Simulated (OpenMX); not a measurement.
Runs of OpenMX 3.8.5 on AlAs. It takes space group F-43m (No. 216, cubic). The conventional cell has a = 5.661 Å, b = 5.661 Å, c = 5.661 Å, α = 90.00°, β = 90.00°, γ = 90.00°. Around As (site symmetry -43m) lie 4 Al at 2.45 Å. Al (site symmetry -43m) is surrounded by 4 As at 2.45 Å. 

| task | level | potentials or basis | max SCF cycles | grid points, held for all volumes | gap on the mesh (eV) | pressure (GPa) | V0 of scaled cells (Å³/atom) | B0 (GPa) |
| --- | --- | --- | --- | --- | --- | --- | --- | --- |
| band structure | PBE | OpenMX 2013 PBE set, As7.0-s3p2d2f1, Al7.0-s3p2d2, grid cutoff 500 Ry | 100 | - | 1.55 | 2.7 | - | - |
| equation of state | PBE | OpenMX 2013 PBE set, As7.0-s3p2d2f1, Al7.0-s3p2d2, fixed grid of 45 × 45 × 45 points | - | 45 × 45 × 45 | - | - | (a) | 68 |
| band structure | LDA | OpenMX 2013 LDA set, As7.0-s3p2d2, Al7.0-s2p2d1, grid cutoff 500 Ry | 100 | - | 1.51 | -0.6 | - | - |
| equation of state | LDA | OpenMX 2013 LDA set, As7.0-s3p2d2, Al7.0-s2p2d1, fixed grid of 45 × 45 × 45 points | - | 45 × 45 × 45 | - | - | 22.47 | (b) |

Alike in all rows: no spin polarisation; cell as given; k mesh 9 × 9 × 9; smearing fermi-dirac 0.05 eV.

Question: Estimate the missing entries.

Answer: (a) 23.50; (b) 76.

Caveats: the basis of atomic orbitals isn't converged, which shifts pressures, moduli and gaps; volumes in these bases differ from converged ones by about 1 %, for some elements by several (some runs); the basis has few d functions beyond the semicore shells, which can make volumes several per cent too large (some runs).

A k mesh can miss the band edges, and the runs leave out spin-orbit coupling on As.

Wall time of the runs with 2 atoms in the input, where recorded: LDA band structure, 67 s on one thread of Arm Neoverse V1; PBE band structure, 2.6 min on one thread of Intel Xeon 6975P-C (Granite Rapids). Launch command: `openmx AlAs.dat -nt 1 > AlAs.std`. This isn't a like-for-like benchmark. The hosts were shared, so the times are rough.
